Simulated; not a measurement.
Local coordination and C_Q of Zr-91

The numbers come from a DFT calculation (r2SCAN, plane waves and PAW, scalar-relativistic, 500 eV cutoff). Q = -176.0 mb (Pyykkö 2018), I = 5/2. The cells come from the COD and the Materials Project (computed, not necessarily observed phases), with the atoms as given or relaxed (PBE, cell held). Calculated pressures reach 3 GPa in size and forces 0.4 eV/Å in them. Spin–orbit coupling is left out, which moves gradients at and beside heavy atoms (Ba, Ce) by some per cent and at some sites by far more. At most two sites a crystal are listed; metals, magnetic cells and gradients under 0.03 × 10²¹ V/m² (0.12 where the gap is under 1 eV) that symmetry doesn't force to zero are left out, and those under about 0.1 are uncertain even in sign.

```csv
crystal,space group,first shell of Zr,C_Q (MHz),η
Ca7ZrN6,Ibam,4 N at 2.09 Å,-39.2,0.10
Mg4ZrN4,P-1,4 N at 2.06–2.13 Å,53.6,0.55
Ba5Zr2N6,C2/c,4 N at 2.08–2.13 Å,-55.5,0.72
BaSrCeZrO6,P-1,6 O at 2.13–2.15 Å,10.7,0.29
BaSrCeZrO6,P-1,6 O at 2.12–2.15 Å,11.6,0.33
ZrSnF6,P2/c,8 F at 2.06–2.28 Å,22.0,0.25
```

By the number of first neighbours, |C_Q| spans 39 to 55 MHz with 4, 11 to 12 MHz with 6.

The crystals are a selection from a larger pool of database entries, not a random sample of it.

Timing: 5 timed runs behind this (inputs of 16 to 28 atoms) took 1.7 to 8.3 min of wall time each (median 4.6 min), on 1 to 2 threads of various Arm Neoverse and Intel Xeon processors. Launch command of the longest: `dft run input.yaml --threads 2 --pin off --max-ram 5120MiB --backend cpu --events-out ev --progress --plain --runs-dir out`. The hosts were shared, so the times are rough. The program was a development build.
